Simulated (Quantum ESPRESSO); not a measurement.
# TiPd: zone-centre phonons under several settings

```xyz
2
Lattice="3.1800 0.0000 0.0000 0.0000 3.1800 0.0000 0.0000 0.0000 3.1800" Properties=species:S:1:pos:R:3 pbc="T T T"
Pd    0.0000    0.0000    0.0000
Ti    1.5900    1.5900    1.5900
```

All runs used Quantum ESPRESSO 7.5; k mesh 8 × 8 × 8; relaxed cell; no spin polarisation.

| level | potentials | cutoff (eV) | occupations | volume (Å³/atom) | pressure (GPa) | lowest optical mode without the field (cm⁻¹) |
| --- | --- | --- | --- | --- | --- | --- |
| PBEsol | GBRV 1.5 PBEsol | 612 | methfessel-paxton, width 0.2 eV | ? | 0.0 | ? |
| PBE | JTH 2.0 PBE | 490 | gaussian, width 0.2 eV | 16.26 | 0.0 | 160 |
| LDA | JTH 2.0 LDA | 490 | cold, width 0.136 eV | 14.96 | -0.3 | 179 |

What stands in the row left open?

Volume 15.36 Å³/atom; lowest optical mode without the field 173 cm⁻¹.

Caveats: the mesh is thin for the phonons of a metal; the cutoff is low for these files, which shifts pressure and relaxed volume (some runs).

For the row left open. Caveat: the mesh is thin for the phonons of a metal.

The runs don't all hold the same shells in valence.

Wall times: PBEsol phonon run, 4.4 min; LDA phonon run, 7 min; PBE phonon run, 9 min. They ran on one thread of Arm Neoverse V1. The times give a sense of scale, and aren't a controlled comparison. The hosts were shared with other jobs.
